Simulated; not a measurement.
# CsFeF3 (Pm-3m): notebook

The runs below take CsFeF3 through single point, with PBE.

Everything below comes from runs of the program. Logs are shortened: lines on timing, memory, paths and dates and some standing lists are left out, and cuts for length are marked.

## (1) The crystal as given

It takes space group Pm-3m (No. 221, cubic). The conventional cell has a = 4.312 Å, b = 4.312 Å, c = 4.312 Å, α = 90.00°, β = 90.00°, γ = 90.00°. Around Cs (site symmetry m-3m) lie 12 F at 3.05 Å. Fe (site symmetry m-3m) is surrounded by 6 F at 2.16 Å. F (site symmetry 4/mmm) has 2 Fe at 2.16 Å as nearest neighbours.

The cell comes from a database or a generator and needn't be the stable form of this composition.

## (2) Single point, PBE, collinear spin, program default start

input.yaml reads:

```yaml
crystal:
  lattice:
    - [4.31177, 0.0, 0.0]
    - [0.0, 4.31177, 0.0]
    - [0.0, 0.0, 4.31177]
  atoms:
    - { symbol: Cs, position: [0.0, 0.0, 0.0] }
    - { symbol: Fe, position: [0.5, 0.5, 0.5] }
    - { symbol: F, position: [0.5, 0.0, 0.5] }
    - { symbol: F, position: [0.5, 0.5, 0.0] }
    - { symbol: F, position: [0.0, 0.5, 0.5] }
hamiltonian:
  xc: pbe
  pseudopotentials: { kind: paw }
magnetization:
  spin_polarized: true
  initial_magnetization: 0.0
  spin_locking: { lock_magnetization: hard }
kpoints:
  mp_grid: { grid: [5, 5, 5] }
scf:
  occupations: { method: fermi_dirac, width: 0.05 }
  lower_state_search: "off"
output:
  forces: true
  stress: true
  eigenvalues: true
```

Potentials or basis: built-in PAW.

Started as:

```console
dft run input.yaml --threads 2 --pin off --max-ram 5632MiB --backend cpu --events-out ev --progress --plain --runs-dir out
```

The log of the run:

```text
Warning: output.stress: scf.convergence.dr2_threshold = 1e-7 eV (the SCF's general default) is looser than the 5e-10 eV advised for a printed stress (1e-10 eV for each atom of the cell: 5). What an SCF threshold leaves in a stress goes as its square root, and in the free energy as the threshold itself, and one threshold admits the most on a small cell: of the crystals measured, under no hybrid functional and no lock of the moments, on runs that ended without the residual-converged pass, on stresses that held no estimate of that error, the worst erred by over 100 MPa in a component at 1e-7 eV an atom and by under 5 at 1e-10. Set scf.convergence.dr2_threshold to 5e-10 eV or tighter. The threshold is an SCF's pass mark: one that does not reach it within its budget of iterations ends unconverged, or closes short of it on a stop that the run arms, and scf.convergence.dr2_threshold's page says what that costs each kind of run
Warning: RAYON_NUM_THREADS=2 ignored (pool sized by the plan → 2); use --threads N
Engine: dft, aarch64-unknown-linux-gnu
Pseudopotentials: kind: paw
Pseudopotential: Cs, paw, valence charge 9, recommended cutoff 420 eV (normal), Cs.paw
Pseudopotential: Fe, paw, valence charge 16, recommended cutoff 420 eV (normal), Fe.paw
Pseudopotential: F, paw, valence charge 7, recommended cutoff 420 eV (normal), F.paw
Functional definition: PBE
  parameter kappa = 0.804
  parameter beta = 0.06672455060314922
  exchange = pbe_x(kappa = kappa, mu = beta*pi^2/3)
  correlation = pbe_c(beta = beta)
Crystal: 5 atoms, lattice volume = 80.162 Å³
Basis set: ecut = 420 eV, 1551 PW (Γ), exchange–correlation on 60×60×60 points (8 copies of the dense FFT grid, shifted against one another)
Bands: 28, of which v1, the nominal top of the filled ones, is band 23 counted from 1 (22 counted from 0)
Symmetry: 48 space group operations
Space group: Pm-3m (ITA 221), of the structure as read, at distance tolerance 4.3e-5 Å
k-points: 10 of 125
Non-local potential: Cs, projectors of the file, l = 0: 3, l = 1: 2, l = 2: 2, l = 3: 2
Non-local potential: Fe, projectors of the file, l = 0: 3, l = 1: 2, l = 2: 3, l = 3: 1
Non-local potential: F, projectors of the file, l = 0: 2, l = 1: 2, l = 2: 1
PAW form: soft (Blöchl's): semilocal exchange-correlation on the pseudo side does not see the compensation charge
PAW one-centre angular grid: Cs, 194 points (default); XC on 64 Gauss nodes
PAW one-centre angular grid: Fe, 590 points (default); XC on 64 Gauss nodes
PAW one-centre angular grid: F, 110 points (default); XC on 64 Gauss nodes
Initial density: superposition of atomic densities (chi_scale 0.1, normalization cell, long waves kept (reshape's long-wave potential 0.00 eV rms))
Initial wavefunctions: pseudopotential atomic-orbital guess
Functional: x = pbe(κ = 0.804, μ = 0.2195149727645171), c = pbe(β = 0.06672455060314922)
SCF iter   1: F=—  HF=-12602.540728 eV  |F-HF|=—  |Δ(HF+E_count)|=         —  Δρ=2.73e-1 (↑2.73e-1 ↓2.73e-1)  dr2=2.30e2  dr2_m=0.00e0  M=0.000 μB ∫|m|=0.000 μB  β_m=0.30  ethr=3.10e-3  ⟨swp⟩=6.0  Hψ=1188  notcnv=0
preconditioner: auto → Kerker (q_TF=auto, 2.487 Å⁻¹)  [metal: Δε(μ)=0.092 eV  Ē_g=11.655 eV  σ=0.050 eV  W_gap=0.37  n_scr=18 (ndim 8)  ℏωp=25.6 eV  f_vac=0.000  D(μ)=8.99/eV (n_scr^D=122)]
spin=Collinear: Kerker preconditioning applied to the charge; magnetization (m = ρ↑ − ρ↓) channel mixes plain (no charge-response kernel on spin).
SCF iter   2: F=—  HF=-12580.978863 eV  |F-HF|=—  |Δ(HF+E_count)|=    2.16e1  Δρ=9.91e-2 (↑9.91e-2 ↓9.91e-2)  dr2=1.54e1  dr2_m=0.00e0  M=0.000 μB ∫|m|=0.000 μB  β_m=0.27  ethr=3.10e-3  ⟨swp⟩=4.0  Hψ=979  notcnv=0  defer=1
SCF iter   3: F=—  HF=-12577.731512 eV  |F-HF|=—  |Δ(HF+E_count)|=    3.25e0  Δρ=4.98e-2 (↑4.98e-2 ↓4.98e-2)  dr2=3.18e0  dr2_m=0.00e0  M=0.000 μB ∫|m|=0.000 μB  β_m=0.63  ethr=3.10e-3  ⟨swp⟩=3.1  Hψ=665  notcnv=0
SCF iter   4: F=—  HF=-12577.464235 eV  |F-HF|=—  |Δ(HF+E_count)|=   2.67e-1  Δρ=1.98e-2 (↑1.98e-2 ↓1.98e-2)  dr2=1.34e0  dr2_m=0.00e0  M=0.000 μB ∫|m|=0.000 μB  β_m=0.69  ethr=3.10e-3  ⟨swp⟩=2.7  Hψ=664  notcnv=0
SCF iter   5: F=—  HF=-12577.204433 eV  |F-HF|=—  |Δ(HF+E_count)|=   2.60e-1  Δρ=6.41e-3 (↑6.41e-3 ↓6.41e-3)  dr2=1.93e-1  dr2_m=0.00e0  M=0.000 μB ∫|m|=0.000 μB  β_m=0.80  ethr=2.92e-3  ⟨swp⟩=2.2  Hψ=422  notcnv=0
SCF iter   6: F=—  HF=-12577.149584 eV  |F-HF|=—  |Δ(HF+E_count)|=   5.48e-2  Δρ=2.01e-3 (↑2.01e-3 ↓2.01e-3)  dr2=2.46e-2  dr2_m=0.00e0  M=0.000 μB ∫|m|=0.000 μB  β_m=0.89  ethr=4.20e-4  ⟨swp⟩=2.4  Hψ=502  notcnv=0
SCF iter   7: F=—  HF=-12577.144433 eV  |F-HF|=—  |Δ(HF+E_count)|=   5.15e-3  Δρ=2.09e-3 (↑2.09e-3 ↓2.09e-3)  dr2=9.72e-3  dr2_m=0.00e0  M=0.000 μB ∫|m|=0.000 μB  β_m=0.94  ethr=5.35e-5  ⟨swp⟩=2.0  Hψ=560  notcnv=0
SCF iter   8: F=—  HF=-12577.142456 eV  |F-HF|=—  |Δ(HF+E_count)|=   1.98e-3  Δρ=2.19e-4 (↑2.19e-4 ↓2.19e-4)  dr2=2.06e-4  dr2_m=0.00e0  M=0.000 μB ∫|m|=0.000 μB  β_m=0.97  ethr=2.11e-5  ⟨swp⟩=2.5  Hψ=530  notcnv=0
SCF iter   9: F=—  HF=-12577.142532 eV  |F-HF|=—  |Δ(HF+E_count)|=   7.51e-5  Δρ=2.70e-4 (↑2.70e-4 ↓2.70e-4)  dr2=2.43e-4  dr2_m=0.00e0  M=0.000 μB ∫|m|=0.000 μB  β_m=0.97  ethr=4.47e-7  ⟨swp⟩=2.0  Hψ=516  notcnv=0
SCF iter  10: F=—  HF=-12577.142511 eV  |F-HF|=—  |Δ(HF+E_count)|=   2.05e-5  Δρ=4.94e-5 (↑4.94e-5 ↓4.94e-5)  dr2=8.96e-6  dr2_m=0.00e0  M=0.000 μB ∫|m|=0.000 μB  β_m=0.99  ethr=4.47e-7  ⟨swp⟩=2.5  Hψ=414  notcnv=0
SCF iter  11: F=—  HF=-12577.142497 eV  |F-HF|=—  |Δ(HF+E_count)|=   1.41e-5  Δρ=2.04e-5 (↑2.04e-5 ↓2.04e-5)  dr2=8.22e-7  dr2_m=0.00e0  M=0.000 μB ∫|m|=0.000 μB  β_m=0.99  ethr=1.95e-8  ⟨swp⟩=2.0  Hψ=426  notcnv=0
SCF iter  12: F=-12577.142497 eV  HF=-12577.142497 eV  |F-HF|=1.89e-8  |Δ(HF+E_count)|=   1.69e-7  Δρ=3.11e-6 (↑3.11e-6 ↓3.11e-6)  dr2=2.39e-8  dr2_m=0.00e0  M=0.000 μB ∫|m|=0.000 μB  ethr=2.17e-10  ⟨swp⟩=3.3  Hψ=1148  notcnv=0
SCF 1 converged in 12 iterations: F = -12577.142497 eV  dr2 = 2.39e-8
SCF converged after 12 iterations
Stability checked in part: among states of this total moment the steps that led to this state did not find it unstable. No probe was made; neither looks for a lower state of another moment (fixed_total_moment; see scf.lower_state_search)
Magnetization: 0.0000 μB (23.0000 up, 23.0000 down)
Absolute magnetization: 0.0000 μB (∫|ρ↑−ρ↓|)
Spin contamination: 0.0000 ħ² per cell (⟨S²⟩ above its minimum at these occupations)
Per-site moments (μB) at R_I (Å): [(0.0, 1.2576637449406471), (0.0, 0.8893025625000001), (0.0, 0.8893025625000001), (0.0, 0.8893025625000001), (0.0, 0.8893025625000001)]
Free energy (F): -12577.142497 eV
Harris-Foulkes:  -12577.142497 eV  (|F-HF|=1.89e-8)
Internal energy: -12577.066031 eV  (E = F + TS)
E sigma→0 (E₀):  -12577.104264 eV
Entropy (-TS):   -0.076466 eV (-15.293 meV/atom)
Fermi energy:    7.106262 (↑ 7.106262, ↓ 7.106262) eV
--- Per-component energies (eV) ---
  E_band       = -468.248631
  E_kinetic    = 1102.214650
  E_local      = -5359.084994  (includes V_loc(G=0)·N_el)
  E_nonlocal   = 479.302874
  E_hartree    = 2205.020472
  E_xc         = -527.877004
  E_vxc        = -579.927550  (∫ρ·V_xc dr)
  E_paw        = -7036.628994  (= ΣΔE_a)
  E_vpaw       = -520.809826  (= ΣTr[D̂ρ^β])
  E_aug_tail   = 0.006850  (compensation charges beyond the density's cutoff)
  E_ewald      = -3440.019887
  E_smearing   = -0.076466  (= −TS)
  E_closure    = 0.000000  (closes the sum)
  Σ components = -12577.142497   (vs F -12577.142497, Δ=0.00e0)
--- Forces (eV/Å), atoms counted from 1 ---
  atom   1  Cs    -0.00000000     0.00000000     0.00000000
  atom   2  Fe     0.00000000    -0.00000000    -0.00000000
  atom   3  F      0.00000000    -0.00000000    -0.00000000
  atom   4  F      0.00000000     0.00000000     0.00000000
  atom   5  F      0.00000000    -0.00000000    -0.00000000
  max |Σ_I F_I| component: 1.86e-28 eV/Å
--- Stress (GPa, compression-positive) ---
       -5.210829      -0.000000       0.000000
        0.000000      -5.210829       0.000000
       -0.000000       0.000000      -5.210829
  P = ⅓ Tr σ = -5.2108 GPa (-52.108 kbar)
--- Band table (eV; the first three rows and the last of 20) ---
  k-point 0 ↑: bands = ["-79.5377", "-45.6334", "-45.6334", "-45.6334", "-16.2256", "-15.7641", "-15.7641", "-12.8030", "-0.2103", "-0.2103", "-0.2103", "1.9778", "1.9778", "1.9778", "3.0409", "3.0409", "3.0409", "3.6081", "3.6081", "3.6081", "6.5136", "6.5136", "6.5136", "6.9693", "6.9693", "10.0813", "12.6358", "12.6358"]
  k-point 1 ↑: bands = ["-79.5377", "-45.6337", "-45.6334", "-45.6334", "-16.1724", "-15.7861", "-15.7628", "-12.8241", "-0.1703", "-0.0988", "-0.0988", "1.6940", "1.9043", "1.9043", "2.9708", "2.9708", "2.9790", "3.2398", "3.4856", "3.4856", "6.5199", "6.6529", "6.6529", "6.9719", "7.2666", "10.7470", "12.9322", "13.2251"]
  k-point 2 ↑: bands = ["-79.5377", "-45.6341", "-45.6334", "-45.6334", "-16.0560", "-15.8517", "-15.7608", "-12.8582", "-0.0899", "0.1247", "0.1247", "1.2887", "1.6974", "1.6974", "2.7269", "2.8824", "2.9865", "2.9865", "3.2209", "3.2209", "6.5302", "6.8653", "6.8653", "6.9758", "7.6225", "12.2256", "13.4657", "13.6032"]
  k-point 9 ↓: bands = ["-79.5377", "-45.6341", "-45.6341", "-45.6341", "-15.8656", "-15.8264", "-15.8264", "-12.8384", "-0.7043", "-0.7043", "-0.5674", "0.3143", "1.5850", "1.5850", "2.9780", "3.1841", "3.1841", "3.4209", "3.4209", "3.4405", "7.0868", "7.0892", "7.0892", "8.3014", "8.3014", "12.8175", "13.1193", "13.1193"]
```

Run time: 1.4 s. Hardware: 2 threads of Arm Neoverse V1, shared host; peak memory 0.34 GiB.

What came out:

- Free energy: -12577.1425 eV
- Pressure: -5.2 GPa
- Net moment: 0.00 μB per cell
- Absolute moment: 0.00 μB per cell

Caveat: the pressure holds a Pulay correction of +0.5 GPa for the finite cutoff; the total moment is fixed, so each spin has its own Fermi level; the thresholds are loose for stress.

## (3) Single point, PBE, collinear spin, ferromagnetic start

Edit input.yaml of step 2 so:

```diff
@@ -7,3 +7,3 @@
     - { symbol: Cs, position: [0.0, 0.0, 0.0] }
-    - { symbol: Fe, position: [0.5, 0.5, 0.5] }
+    - { symbol: Fe, position: [0.5, 0.5, 0.5], spin: 0.8 }
     - { symbol: F, position: [0.5, 0.0, 0.5] }
@@ -16,3 +16,3 @@
   spin_polarized: true
-  initial_magnetization: 0.0
+  initial_magnetization: 0.8
   spin_locking: { lock_magnetization: hard }
```

Potentials or basis: built-in PAW.

Started as:

```console
dft run input.yaml --threads 2 --pin off --max-ram 5632MiB --backend cpu --events-out ev --progress --plain --runs-dir out
```

Run time: 3.1 s. Hardware: 2 threads of Arm Neoverse V1, shared host; peak memory 0.35 GiB.

Results (log left out):

```
Free energy     : -12577.2980 eV
Pressure        : -4.1 GPa
Net moment      : 0.80 μB per cell
Absolute moment : 0.94 μB per cell
Site moments    : Cs +0.00; Fe +0.77; F -0.01 μB
```

Caveat: the pressure holds a Pulay correction of +0.5 GPa for the finite cutoff; the total moment is fixed, so each spin has its own Fermi level; a cell with one magnetic atom can't hold antiferromagnetic order, which such compounds often take; the thresholds are loose for stress.

## (4) Single point, PBE, collinear spin, ferromagnetic start

Edit input.yaml of step 3 so:

```diff
@@ -7,3 +7,3 @@
     - { symbol: Cs, position: [0.0, 0.0, 0.0] }
-    - { symbol: Fe, position: [0.5, 0.5, 0.5], spin: 0.8 }
+    - { symbol: Fe, position: [0.5, 0.5, 0.5], spin: 1.5 }
     - { symbol: F, position: [0.5, 0.0, 0.5] }
@@ -16,3 +16,3 @@
   spin_polarized: true
-  initial_magnetization: 0.8
+  initial_magnetization: 1.5
   spin_locking: { lock_magnetization: hard }
```

Started as:

```console
dft run input.yaml --threads 2 --pin off --max-ram 5632MiB --backend cpu --events-out ev --progress --plain --runs-dir out
```

Run time: 2.5 s. Hardware: 2 threads of Arm Neoverse V1, shared host; peak memory 0.35 GiB.

The run converged. Its results:

* Free energy: -12577.5335 eV
* Pressure: -4.5 GPa
* Net moment: 1.50 μB per cell
* Absolute moment: 1.60 μB per cell
* Site moments: Cs -0.00; Fe +1.39; F -0.00 μB

Caveat: the pressure holds a Pulay correction of +0.5 GPa for the finite cutoff; the total moment is fixed, so each spin has its own Fermi level; a cell with one magnetic atom can't hold antiferromagnetic order, which such compounds often take; the thresholds are loose for stress. The run has no spin-orbit coupling, so splittings on Cs are missing.

## (5) Single point, PBE, collinear spin, ferromagnetic start

Edit input.yaml of step 4 so:

```diff
@@ -7,3 +7,3 @@
     - { symbol: Cs, position: [0.0, 0.0, 0.0] }
-    - { symbol: Fe, position: [0.5, 0.5, 0.5], spin: 1.5 }
+    - { symbol: Fe, position: [0.5, 0.5, 0.5], spin: 2.2 }
     - { symbol: F, position: [0.5, 0.0, 0.5] }
@@ -16,3 +16,3 @@
   spin_polarized: true
-  initial_magnetization: 1.5
+  initial_magnetization: 2.2
   spin_locking: { lock_magnetization: hard }
```

Started as:

```console
dft run input.yaml --threads 2 --pin off --max-ram 5632MiB --backend cpu --events-out ev --progress --plain --runs-dir out
```

It took 2.6 s on 2 threads of Arm Neoverse V1, shared host; peak memory 0.35 GiB.

It converged, with:

- Free energy: -12577.9195 eV
- Pressure: -3.6 GPa
- Net moment: 2.20 μB per cell
- Absolute moment: 2.29 μB per cell
- Site moments: Cs -0.00; Fe +2.01; F +0.01 μB

Caveat: the pressure holds a Pulay correction of +0.5 GPa for the finite cutoff; the total moment is fixed, so each spin has its own Fermi level; a cell with one magnetic atom can't hold antiferromagnetic order, which such compounds often take; the thresholds are loose for stress.

(Continued in part 2 of 2.)
